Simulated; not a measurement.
Geometry optimisation: input, command and trajectory.

```yaml
crystal:
  lattice:
    - [0.0, 3.795, 3.795]
    - [3.795, 0.0, 3.795]
    - [3.795, 3.795, 0.0]
  atoms:
    - { symbol: "Y", position: [0.5, 0.5, 0.5] }
    - { symbol: "Y", position: [0.75, 0.75, 0.75] }
    - { symbol: Pt, position: [0.125, 0.125, 0.125] }
    - { symbol: Pt, position: [0.625, 0.125, 0.125] }
    - { symbol: Pt, position: [0.125, 0.125, 0.625] }
    - { symbol: Pt, position: [0.125, 0.625, 0.125] }
basis:
  ecutwfc: 420
kpoints:
  mp_grid: { grid: [8, 8, 8] }
hamiltonian:
  xc: pbe
scf:
  occupations: { method: gaussian, width: 0.1 }
output:
  forces: true
  stress: true
  eigenvalues: true
  write_density: true
  write_potential: true
  elf: true
  volumetric_format: npy
relax:
  adjacent_minimum: "off"
  f_tol: 0.005
  max_steps: 80
  cell: { stress_tol: 0.05 }
```

```bash
dft run input.yaml --threads 1 --pin off --max-ram 2560MiB --backend cpu --events-out ev --progress --plain --runs-dir out
```

These are results of DFT PBE, scalar-relativistic, plane waves, PAW, not measurements.

Of 5 frames 5 are shown, positions in Å and forces in eV/Å; the SCF threshold varies from step to step. Steps run on the plane waves of an earlier cell, with a Pulay correction in the pressure. The basis is chosen afresh for the last frame, the zero of the energies, and at times for earlier ones too; energy and pressure step there, also at an unchanged geometry. The mark taken_back stands on steps that the optimiser undid.

```xyz
6
Lattice="0.0000 3.7950 3.7950 3.7950 0.0000 3.7950 3.7950 3.7950 0.0000" Properties=species:S:1:pos:R:3:forces:R:3 pbc="T T T" step=1 free_energy_over_end_meV_per_atom=16.98 pressure_GPa=7.41
Y     3.7950    3.7950    3.7950    0.0000    0.0000    0.0000
Y     5.6925    5.6925    5.6925    0.0000    0.0000    0.0000
Pt    0.9487    0.9487    0.9487    0.0000    0.0000    0.0000
Pt    0.9487    2.8462    2.8462    0.0000    0.0000    0.0000
Pt    2.8462    2.8462    0.9487    0.0000    0.0000    0.0000
Pt    2.8462    0.9487    2.8462    0.0000    0.0000    0.0000
6
Lattice="0.0000 3.9353 3.9353 3.9353 0.0000 3.9353 3.9353 3.9353 0.0000" Properties=species:S:1:pos:R:3:forces:R:3 pbc="T T T" step=2 free_energy_over_end_meV_per_atom=41.87 pressure_GPa=-9.30 taken_back
Y     3.9353    3.9353    3.9353    0.0000    0.0000    0.0000
Y     5.9030    5.9030    5.9030    0.0000    0.0000    0.0000
Pt    0.9838    0.9838    0.9838    0.0000    0.0000    0.0000
Pt    0.9838    2.9515    2.9515    0.0000    0.0000    0.0000
Pt    2.9515    2.9515    0.9838    0.0000    0.0000    0.0000
Pt    2.9515    0.9838    2.9515    0.0000    0.0000    0.0000
6
Lattice="0.0000 3.8547 3.8547 3.8547 0.0000 3.8547 3.8547 3.8547 0.0000" Properties=species:S:1:pos:R:3:forces:R:3 pbc="T T T" step=3 free_energy_over_end_meV_per_atom=0.54 pressure_GPa=-0.89
Y     3.8547    3.8547    3.8547    0.0000    0.0000    0.0000
Y     5.7820    5.7820    5.7820    0.0000    0.0000    0.0000
Pt    0.9637    0.9637    0.9637    0.0000    0.0000    0.0000
Pt    0.9637    2.8910    2.8910    0.0000    0.0000    0.0000
Pt    2.8910    2.8910    0.9637    0.0000    0.0000    0.0000
Pt    2.8910    0.9637    2.8910    0.0000    0.0000    0.0000
6
Lattice="0.0000 3.8476 3.8476 3.8476 0.0000 3.8476 3.8476 3.8476 0.0000" Properties=species:S:1:pos:R:3:forces:R:3 pbc="T T T" step=4 free_energy_over_end_meV_per_atom=0.21 pressure_GPa=-0.02
Y     3.8476    3.8476    3.8476    0.0000    0.0000    0.0000
Y     5.7714    5.7714    5.7714    0.0000    0.0000    0.0000
Pt    0.9619    0.9619    0.9619    0.0000    0.0000    0.0000
Pt    0.9619    2.8857    2.8857    0.0000    0.0000    0.0000
Pt    2.8857    2.8857    0.9619    0.0000    0.0000    0.0000
Pt    2.8857    0.9619    2.8857    0.0000    0.0000    0.0000
6
Lattice="0.0000 3.8476 3.8476 3.8476 0.0000 3.8476 3.8476 3.8476 0.0000" Properties=species:S:1:pos:R:3:forces:R:3 pbc="T T T" step=5 free_energy_over_end_meV_per_atom=0.00 pressure_GPa=-0.03
Y     3.8476    3.8476    3.8476    0.0000    0.0000    0.0000
Y     5.7714    5.7714    5.7714    0.0000    0.0000    0.0000
Pt    0.9619    0.9619    0.9619    0.0000    0.0000    0.0000
Pt    0.9619    2.8857    2.8857    0.0000    0.0000    0.0000
Pt    2.8857    2.8857    0.9619    0.0000    0.0000    0.0000
Pt    2.8857    0.9619    2.8857    0.0000    0.0000    0.0000
```

It took 39 s on 1 thread of Intel(R) Xeon(R) Platinum 8488C (Sapphire Rapids) (shared host), peak memory 0.54 GiB.

Spin–orbit coupling is left out, which can shift energies with elements as heavy as these.